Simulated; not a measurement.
# P3N5: the band gap up the ladder of functionals

The task here is to estimate one member of a computed series from the others.

The runs shown are made with an electronic-structure code. PAW datasets, plane waves. Computed at 0 K without zero-point motion; spin polarisation is off.

## The structure to begin with

The cell was relaxed beforehand with r2SCAN.

Space group C2/c (No. 15), monoclinic; conventional cell a = 8.132 Å, b = 5.863 Å, c = 9.183 Å, β = 115.7°, 12.32 Å³ an atom. P has 4 N at 1.56–1.67 Å; P has 4 N at 1.55–1.71 Å; N has 3 P at 1.67–1.71 Å; N has 2 P at 1.56 Å; N has 2 P at 1.55 Å.

Structure file:

```
P N
1.0
     4.06593   -2.93129    0.00135
     4.06593    2.93129    0.00135
    -3.98919    0.00000    8.27090
P N
6 10
Direct
  0.48253 0.51747 0.25000
  0.92993 0.33805 0.55513
  0.33805 0.92993 0.05513
  0.07007 0.66195 0.44487
  0.66195 0.07007 0.94487
  0.51747 0.48253 0.75000
  0.21058 0.49983 0.59988
  0.49265 0.77034 0.19141
  0.78942 0.50017 0.40012
  0.50017 0.78942 0.90012
  0.22966 0.50735 0.30859
  0.50735 0.22966 0.80859
  0.00000 0.00000 0.50000
  0.49983 0.21058 0.09988
  0.77034 0.49265 0.69141
  0.00000 0.00000 0.00000
```

Set-up of the first run:

input.yaml

```yaml
crystal:
  lattice:
    - [4.0659316565, -2.9312921034, 0.0013473396]
    - [4.0659316565, 2.9312921034, 0.0013473396]
    - [-3.9891915507, 0.0, 8.2708963925]
  atoms:
    - { symbol: P, position: [0.4825339401, 0.5174660599, 0.25] }
    - { symbol: P, position: [0.929933598, 0.3380504632, 0.5551296556] }
    - { symbol: P, position: [0.3380504632, 0.929933598, 0.0551296556] }
    - { symbol: P, position: [0.070066402, 0.6619495368, 0.4448703444] }
    - { symbol: P, position: [0.6619495368, 0.070066402, 0.9448703444] }
    - { symbol: P, position: [0.5174660599, 0.4825339401, 0.75] }
    - { symbol: "N", position: [0.2105834644, 0.4998336069, 0.5998824277] }
    - { symbol: "N", position: [0.4926538685, 0.7703369031, 0.191407185] }
    - { symbol: "N", position: [0.7894165356, 0.5001663931, 0.4001175723] }
    - { symbol: "N", position: [0.5001663931, 0.7894165356, 0.9001175723] }
    - { symbol: "N", position: [0.2296630969, 0.5073461315, 0.308592815] }
    - { symbol: "N", position: [0.5073461315, 0.2296630969, 0.808592815] }
    - { symbol: "N", position: [0.0, 0.0, 0.5] }
    - { symbol: "N", position: [0.4998336069, 0.2105834644, 0.0998824277] }
    - { symbol: "N", position: [0.7703369031, 0.4926538685, 0.691407185] }
    - { symbol: "N", position: [0.0, 0.0, 0.0] }
kpoints:
  mp_grid: { grid: [6, 6, 4] }
  band_path:
    path:
      - [[0.0, 0.0, 0.0], [-0.4101149076208, 0.4101149076208, -8.622753349477e-18]]
      - [[-0.5898850923792, -0.4101149076208, 4.175460962424e-17], [-0.5, -0.5, 4.175460962424e-17], [0.0, 0.0, 0.0], [-0.5, -0.5, 0.5], [-0.651441116447, -0.348558883553, 0.5]]
      - [[-0.348558883553, 0.348558883553, 0.5], [-9.890119729589e-22, -8.764238361417e-22, 0.5], [0.0, 0.0, 0.0]]
      - [[-0.5, -3.82889453028e-17, 0.5], [0.0, 0.0, 0.0], [-0.5, -2.059511324704e-17, 2.087730481212e-17]]
    npoints: 10
hamiltonian:
  xc: pbe
scf:
  occupations: { method: fermi_dirac, width: 0.02 }
  n_extra_bands: 8
output:
  forces: true
  stress: true
  eigenvalues: true
```

Steps of the session up to this table: PBE bands along the symmetry lines; r2SCAN at the same geometry; HSE06; Single point with PBE0.

One table of the session follows, with a row left open; its other results are not shown here.

| level | gap (eV) |
| --- | --- |
| PBE | ? |
| r2SCAN | 4.15 |
| HSE06 | 5.06 |
| PBE0 | 5.81 |

Q: Estimate the row for PBE from the others.

As computed: gap (eV): 3.67. In the column «gap (eV)» it is the lowest.

Meshes: PBE 6×6×4, r2SCAN 6×6×4, HSE06 4×4×2, PBE0 4×4×2

In words: The gap runs from 3.67 eV (PBE) to 5.81 eV (PBE0). PBE reaches 72 % of the HSE06 value, and r2SCAN 82 %. PBE0 lies 0.75 eV above HSE06, which differs from it by screening the long-range exchange.

To keep in mind: Warnings in the runs' records: stress scf threshold loose, stress exchange threshold loose.

Wall-clock times with 16 atoms in the input: r2SCAN single point, 36 s; PBE band structure, 37 s; PBE0 single point, 2.1 min; HSE06 single point, 2.4 min. They ran on one NVIDIA H100 GPU, with 2 threads of AMD EPYC 7R13 (Zen 3). This isn't a like-for-like benchmark. The hosts were shared, and the program was a development build.
